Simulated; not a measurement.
Convergence of TaRu

```
Ta Ru
1.0
     3.18700    0.00000    0.00000
     0.00000    3.18700    0.00000
     0.00000    0.00000    3.18700
Ta Ru
1 1
Direct
  0.50000 0.50000 0.50000
  0.00000 0.00000 0.00000
```

Atoms are numbered in the order listed.

The geometry is COD entry 1537690, unchecked; take it as a test cell.

Spin polarisation is left out, and whether a magnetic state lies lower isn't shown here.

Spin–orbit coupling is left out, though it moves levels of the heavy atoms by tenths of an eV or more.

Computed with an electronic-structure code, DFT, PBE, all-electron LAPW, scalar-relativistic.

Numerical set-up: a Γ-centred 13×13×13 k mesh, Fermi–Dirac smearing of 0.03 eV, basis error target 0.25 meV/atom, no spin polarisation. One setting is then changed at a time.

| LAPW cutoff (eV) | free energy less the base's (meV/atom) | P (GPa) |
| --- | --- | --- |
| 313 (base) | 0.0 | -3.10 |
| 120 | 76.4 | ? |
| 180 | 5.7 | ? |
| 220 | 1.1 | -3.08 |
| 320 | 0.0 | -3.10 |

(1) Fill in "P (GPa)" for the row "120".

(2) What belongs in the row "180", column "P (GPa)"?

## Answers

(1) -2.13.

(2) -3.03.

Run times: 5 timed runs behind this (inputs of 2 atoms) took 42 to 66 s of wall time each (median 50 s), on one thread of Arm Neoverse V1 (where recorded). Some hosts were shared, and the program was a development build.
